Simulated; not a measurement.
Ba2ZnN2 (started from an entry of an open crystallographic database), relaxed with r2SCAN, was run under altered settings. All numbers are computed, without spin polarisation but where a row says otherwise.

```
Ba Zn N
1.0
    -2.08723    2.08723    6.45321
     2.08723   -2.08723    6.45321
     2.08723    2.08723   -6.45321
Ba Zn N
2 1 2
Direct
  0.34440 0.34440 0.00000
  0.65560 0.65560 0.00000
  0.00000 0.00000 0.00000
  0.14088 0.14088 0.00000
  0.85912 0.85912 0.00000
```

The base run's other keys:
```yaml
kpoints:
  mp_grid: { grid: [4, 4, 4] }
hamiltonian:
  xc: hse06
scf:
  occupations: { method: fixed }
  n_extra_bands: 5
```

It takes 21 iterations with 2177 plane waves at 420 eV and 13 k points, and leaves a mean stress of +0.03 GPa. The gap over this mesh is 1.275 eV.

Outcomes, with energy and stress as changes against the base:

| setting | outcome | ΔF (meV/atom) | Δ mean stress (GPa) | gap on the mesh (eV) | iterations |
| --- | --- | --- | --- | --- | --- |
| PBE hybrid, exx coeff 1.0, omega 0.1 1/Å | cut off | – | – | – | 29 |
| PBE hybrid, exx coeff 0.4, omega 0.1 1/Å | cut off | – | – | – | 19 |
| scf.n_extra_bands: 1 | cut off | – | – | – | 19 |
| hamiltonian.dispersion: rvv10 | refused | – | – | – | – |

A dash marks a value that wasn't obtained or can't be compared. «Cut off» means the job's short time limit, which needn't be the setting's fault. Stress is positive in compression.

- PBE hybrid, exx coeff 1.0, omega 0.1 1/Å. It was cut off at its time limit, after 29 iterations (the base needs 21). Error: SIGTERM received: cancelled by the caller after 7 completed SCF iterations
- PBE hybrid, exx coeff 0.4, omega 0.1 1/Å. The run had no result when its short time limit came, after 19 iterations (the base needs 21). Error: SIGTERM received: cancelled by the caller after 4 completed SCF iterations
- scf.n_extra_bands: 1. The run had no result when its short time limit came, after 19 iterations (the base needs 21).
- hamiltonian.dispersion: rvv10. The program doesn't start. Error: inconsistent input (hamiltonian.dispersion, hamiltonian.xc): `dispersion: rvv10` has no transferable b for PBE exchange — Sabatini et al. (2013) fitted b=6.3 to rPW86, and the PBE refits of Peng & Perdew (2017) are task-dependent (b=6.6 S22 / b=10.0 layered). Use `xc: {exchange: rpw86, correlation […]

Spin-orbit coupling is left out.

The stress of a hybrid is loosely converged in these runs.

Time and hardware: 4 of the runs behind this (inputs of 5 atoms; 3 unconverged or failed) lasted 74 s to 2.7 min of wall time each, on 4 threads (processor not recorded). Launch command: `dft run input.yaml --threads 4 --pin off --max-ram 4608MiB --backend cpu --events-out ev --progress --plain --runs-dir out`. The program was a development build.
